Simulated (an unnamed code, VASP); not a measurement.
## Zn in VASP and in the unnamed code

File INCAR:

```
SYSTEM = Zn
PREC = Accurate
ENCUT = 520
EDIFF = 1E-6
ISMEAR = -1
SIGMA = 0.05
LREAL = .FALSE.
LASPH = .TRUE.
NELM = 100
ALGO = Normal
ISIF = 2
LWAVE = .FALSE.
LCHARG = .FALSE.
LDIPOL = .TRUE.
IDIPOL = 3
DIPOL = 0.5 0.5 0.500
GGA = PE
EFIELD = 0.1
LVHAR = .TRUE.
LVACPOTAV = .TRUE.
```

Contents of KPOINTS:

```
Automatic mesh
0
G
  11 11 1
  0 0 0
```

File POSCAR:

```
Zn
1.0
    2.6647980532      0.0000000000      0.0000000000
   -1.3323990266      2.3077828100      0.0000000000
    0.0000000000      0.0000000000     29.8401000000
Zn
7
Direct
    0.6666666667      0.3333333334      0.2513396403
    0.3333333333      0.6666666666      0.3342264269
    0.6666666667      0.3333333334      0.4171132134
    0.3333333333      0.6666666666      0.5000000000
    0.6666666667      0.3333333334      0.5828867866
    0.3333333333      0.6666666666      0.6657735731
    0.6666666667      0.3333333334      0.7486603597
```

Contents of input.yaml:

```yaml
crystal:
  lattice:
    - [2.6647980532, 0.0, 0.0]
    - [-1.3323990266, 2.30778281, 0.0]
    - [0.0, 0.0, 29.8401]
  atoms:
    - { symbol: Zn, position: [0.6666666667, 0.3333333334, 0.2513396403] }
    - { symbol: Zn, position: [0.3333333333, 0.6666666666, 0.3342264269] }
    - { symbol: Zn, position: [0.6666666667, 0.3333333334, 0.4171132134] }
    - { symbol: Zn, position: [0.3333333333, 0.6666666666, 0.5] }
    - { symbol: Zn, position: [0.6666666667, 0.3333333334, 0.5828867866] }
    - { symbol: Zn, position: [0.3333333333, 0.6666666666, 0.6657735731] }
    - { symbol: Zn, position: [0.6666666667, 0.3333333334, 0.7486603597] }
hamiltonian:
  xc: pbe
  pseudopotentials: { kind: paw }
kpoints:
  mp_grid: { grid: [11, 11, 1] }
scf:
  occupations: { method: fermi_dirac, width: 0.05 }
output:
  forces: true
  eigenvalues: true
efield:
  axis: 3
  dipole_correction: true
  ramp_width: 0.04
```

The slab is cut from a database's or a generator's crystal, which needn't be the stable form of the element.

Alike in both runs: functional PBE; k mesh 11 × 11 × 1; occupations fermi-dirac, width 0.05 eV; no spin polarisation.

|  | VASP | unnamed code |
| --- | --- | --- |
| version | VASP 6.6.1 | unnamed code |
| potentials or method | VASP PAW PBE potentials, release 64 (Zn) | unnamed-code PAW |
| plane-wave cutoff (eV) | 520 | 420 |
| valence electrons in the cell | 84 | 84 |
| task | work function | single point |

```tsv
	VASP	unnamed code	unnamed code less VASP
gap on the k mesh at the Fermi level (eV)	none	none	-
rms of the force components (eV/Å)	0.057	0.056	-0.0010
```

Atom by atom the forces differ by 0.002 eV/Å (rms over components). A gap of «none» marks a metal or a gap that the smearing closes.

Time and hardware:

- unnamed code: 7.1 s of wall time on 4 threads of an Arm Neoverse V1, started by `dft run input.yaml --threads 4 --pin off --max-ram 11264MiB --backend cpu --events-out ev --progress --plain --runs-dir out`.

Each time is that of a single run on a host shared with other jobs, which can slow it. A run may also have computed things that aren't shown. The unnamed code was a development build.
